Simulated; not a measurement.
The system is InBi.

```
Bi In
1.0
     4.95890    0.00000    0.00000
     0.00000    4.95890    0.00000
     0.00000    0.00000    4.83960
Bi In
2 2
Direct
  0.50000 0.00000 0.60820
  0.00000 0.50000 0.39180
  0.50000 0.50000 0.00000
  0.00000 0.00000 0.00000
```

| Item | Value |
| --- | --- |
| Program | unnamed code |
| Task | relaxation of cell and atoms |
| Functional | BLYP |
| Dispersion | D4 |
| Potentials or basis | built-in PAW |
| Cutoff | 420 eV (not typed: the program's choice for these potentials) |
| k mesh | 6 × 6 × 6 |
| Occupations | fermi-dirac, width 0.05 eV |
| Spin | no spin polarisation |

At the start: volume 29.75 Å³/atom.

How do energy, volume and symmetry change on relaxing?

It ends after 6 steps and the volume is 31.00 Å³/atom (+4.2 %); space group P4/nmm (No. 129, to 0.05 Å).

The path:
| step | energy change (eV) | largest force (eV/Å) | volume (Å³) |
| --- | --- | --- | --- |
| 1 | 0.0000 | 0.0107 | 119.01 |
| 2 | -0.0192 | 0.0681 | 124.17 |
| 3 | -0.0218 | 0.0244 | 123.78 |
| 4 | -0.0228 | 0.0134 | 124.00 |
| 5 | -0.0230 | 0.0012 | 123.99 |
| 6 | -0.0240 | 0.0012 | 123.99 |

Final structure:
```cif
data_structure
_symmetry_space_group_name_H-M 'P 1'
_symmetry_Int_Tables_number 1
_cell_length_a 4.9774
_cell_length_b 4.9774
_cell_length_c 5.0049
_cell_angle_alpha 90.000
_cell_angle_beta 90.000
_cell_angle_gamma 90.000
_cell_volume 123.99
loop_
_atom_site_label
_atom_site_type_symbol
_atom_site_fract_x
_atom_site_fract_y
_atom_site_fract_z
_atom_site_occupancy
Bi1 Bi 0.50000 0.00000 0.61795 1
Bi2 Bi 0.00000 0.50000 0.38205 1
In1 In 0.50000 0.50000 0.00000 1
In2 In 0.00000 0.00000 0.00000 1
```

Caveat: the plane-wave basis is chosen anew once the cell has moved, so the energies of steps on either side of that aren't comparable; the PAW data sets come from PBE, with cores solved anew for the run's functional, which leaves a small shift of forces and pressure.

Cost: the BLYP+D4 cell relaxation behind this (4 atoms in its input) needed 13 s on 2 threads of Intel Xeon 6975P-C (Granite Rapids), with a peak memory of 0.53 GiB. Command: `dft run input.yaml --threads 2 --pin off --max-ram 5632MiB --backend cpu --events-out ev --progress --plain --runs-dir out`. The host was shared, and the program was a development build.
